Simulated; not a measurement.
**Y2Ti2S2O5: the cell at several levels of theory**

An exercise on one series of results from a longer session: the logs are not shown, and one member is left open.

Code: an electronic-structure code. PAW datasets, plane waves, zero pressure. Calculated at 0 K for a non-magnetic cell.

**The cell**

It is tetragonal, I4/mmm (No. 139); conventional cell a = 3.796 Å, c = 23.091 Å, 15.12 Å³ an atom. Around Y lie 4 O at 2.46 Å and 5 S at 2.83–2.96 Å; around Ti lie 5 O at 1.81–1.96 Å; around S lie 5 Y at 2.83–2.96 Å and 1 Ti at 2.93 Å and 4 O at 3.10 Å; around O lie 2 Ti at 1.81 Å; around O lie 2 Ti at 1.96 Å and 2 Y at 2.46 Å.

The structure in full:

```cif
data_structure
_symmetry_space_group_name_H-M 'I4/mmm'
_symmetry_Int_Tables_number 139
_cell_length_a 3.7960
_cell_length_b 3.7960
_cell_length_c 23.0907
_cell_angle_alpha 90.000
_cell_angle_beta 90.000
_cell_angle_gamma 90.000
_cell_volume 332.73
loop_
_atom_site_label
_atom_site_type_symbol
_atom_site_symmetry_multiplicity
_atom_site_Wyckoff_symbol
_atom_site_fract_x
_atom_site_fract_y
_atom_site_fract_z
_atom_site_occupancy
Y1 Y 4 e 0.50000 0.50000 0.16670 1
Ti1 Ti 4 e 0.50000 0.50000 0.42149 1
S1 S 4 e 0.50000 0.50000 0.29475 1
O1 O 2 a 0.00000 0.00000 0.00000 1
O2 O 8 g 0.00000 0.50000 0.40080 1
```

Set-up of the first run:

File input.yaml:

```yaml
crystal:
  lattice:
    - [-1.898002, 1.898002, 11.54533]
    - [1.898002, -1.898002, 11.54533]
    - [1.898002, 1.898002, -11.54533]
  atoms:
    - { symbol: "Y", position: [0.666698, 0.666698, 0.0] }
    - { symbol: "Y", position: [0.333302, 0.333302, 0.0] }
    - { symbol: Ti, position: [0.921493, 0.921493, 0.0] }
    - { symbol: Ti, position: [0.078507, 0.078507, 0.0] }
    - { symbol: S, position: [0.794752, 0.794752, 0.0] }
    - { symbol: S, position: [0.205248, 0.205248, 0.0] }
    - { symbol: O, position: [0.0, 0.0, 0.0] }
    - { symbol: O, position: [0.900805, 0.400805, 0.5] }
    - { symbol: O, position: [0.599195, 0.099195, 0.5] }
    - { symbol: O, position: [0.400805, 0.900805, 0.5] }
    - { symbol: O, position: [0.099195, 0.599195, 0.5] }
kpoints:
  mp_grid: { grid: [8, 8, 8] }
hamiltonian:
  xc: pbe
scf:
  occupations: { method: fermi_dirac, width: 0.02 }
relax:
  f_tol: 0.005
  cell: {}
```

Started as:

```sh
> dft run input.yaml --threads 4 --pin off --max-ram 7372MiB --backend cpu --events-out ev --progress --plain --runs-dir out
```

Among the steps run: Relaxing with PBE; Relaxation with r2SCAN; PBEsol: cell and atoms; LDA: cell and atoms.

One of the session's tables, all rows but one given; the rest of the session is left out.

```
 level  a (Å)   c (Å)  volume (Å³/atom)
   PBE  3.789  23.039            15.036
r2SCAN  3.770  22.960            14.833
PBEsol      ?       ?                 ?
   LDA  3.722  22.494            14.164
```

Q: Estimate the row for PBEsol from the others.

The run gave: a (Å): 3.753; c (Å): 22.690; volume (Å³/atom): 14.528. In the column «a (Å)» it lies between LDA (3.722) and r2SCAN (3.770).

In words: The first relaxation changed the volume by -0.6 % from the start. LDA gives the smallest cell and PBE the largest; they differ by 6.2 % in volume, a mean of 2.0 % in length.

Wall-clock times with 11 atoms in the input: PBE relaxation, 20 s; LDA relaxation, 30 s; r2SCAN relaxation, 32 s; PBEsol relaxation, 36 s. They ran on 4 threads of AMD EPYC 9R45 (Zen 5). This isn't a like-for-like benchmark. The hosts were shared, and the program was a development build.
